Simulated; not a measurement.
Input deck for the program, then the block of the output on the nuclei.

The start is a COD entry.

```yaml
crystal:
  lattice:
    - [3.37, -5.8105, 0.0]
    - [3.37, 5.8105, 0.0]
    - [0.0, 0.0, 11.634]
  atoms:
    - { symbol: Ba, position: [0.5, 0.5, 0.25] }
    - { symbol: Ba, position: [0.5, 0.5, 0.75] }
    - { symbol: In, position: [0.7596, 0.237, 0.0] }
    - { symbol: In, position: [0.2404, 0.763, 0.0] }
    - { symbol: In, position: [0.237, 0.7596, 0.5] }
    - { symbol: In, position: [0.763, 0.2404, 0.5] }
    - { symbol: Te, position: [0.8064, 0.6628, 0.0] }
    - { symbol: Te, position: [0.1936, 0.3372, 0.0] }
    - { symbol: Te, position: [0.6628, 0.8064, 0.5] }
    - { symbol: Te, position: [0.3372, 0.1936, 0.5] }
    - { symbol: Te, position: [0.0, 0.5, 0.3216] }
    - { symbol: Te, position: [0.5, 0.0, 0.1784] }
    - { symbol: Te, position: [0.0, 0.5, 0.6784] }
    - { symbol: Te, position: [0.5, 0.0, 0.8216] }
kpoints:
  mp_grid: { grid: [5, 5, 3] }
scf:
  occupations: { method: fermi_dirac, width: 0.02 }
hamiltonian:
  xc: pbe
  pseudopotentials: { kind: paw }
output:
  forces: true
  stress: true
  populations: true
  efg:
    quadrupole_moments_barn: { Ba: 0.236, In: 0.772 }
    contact_densities: true
relax:
  f_tol: 0.02
  max_steps: 60
```

```sh
dft run input.yaml --threads 1 --pin off --max-ram 3072MiB --backend cpu --events-out ev --progress --plain --runs-dir out
```

The run relaxes the ions first, and the block belongs to the relaxed positions.

Of the output, the block on the nuclei alone is shown; the set-up, the SCF iterations, energies, forces and stress are cut. One atom of each set with nearly equal values is shown.

```
--- PAW observables at the nuclei: V_zz in 10²¹ V/m², potentials from the cell's mean, atoms counted from 1 ---
  atom   1  Ba V_zz =    +2.502320   η = 0.5900   by run symmetry: allowed   C_q = +14.2794 MHz
            electrostatic potential = -9623.962126 V   contact ρ = 2065462.935737 e/Å³
  atom   3  In V_zz =    +1.175573   η = 0.1144   by run symmetry: allowed   C_q = +21.9443 MHz
            electrostatic potential = -7938.122570 V   contact ρ = 1133018.600689 e/Å³
  atom   7  Te V_zz =   -41.842394   η = 0.2211   by run symmetry: allowed
            electrostatic potential = -8648.691319 V   contact ρ = 1468733.755104 e/Å³
  atom  11  Te V_zz =   -41.494621   η = 0.1320   by run symmetry: allowed
            electrostatic potential = -8648.685624 V   contact ρ = 1468732.988082 e/Å³
```

At this cell the PBE pressure is 6 GPa, so with PBE the cell would grow if it were relaxed. Without spin–orbit coupling the gradients at and beside Te can be off by some per cent, at some sites by more. With a gap of 0.4 eV on this mesh, the gradients can still move by some per cent as the k-mesh gets denser.

Time and hardware: a run of the calculation behind this (14 atoms in its input) took 3 min of wall time on one thread of Intel Xeon Platinum 8488C (Sapphire Rapids), with a peak memory of 1.3 GiB. The host was shared, and the program was a development build.
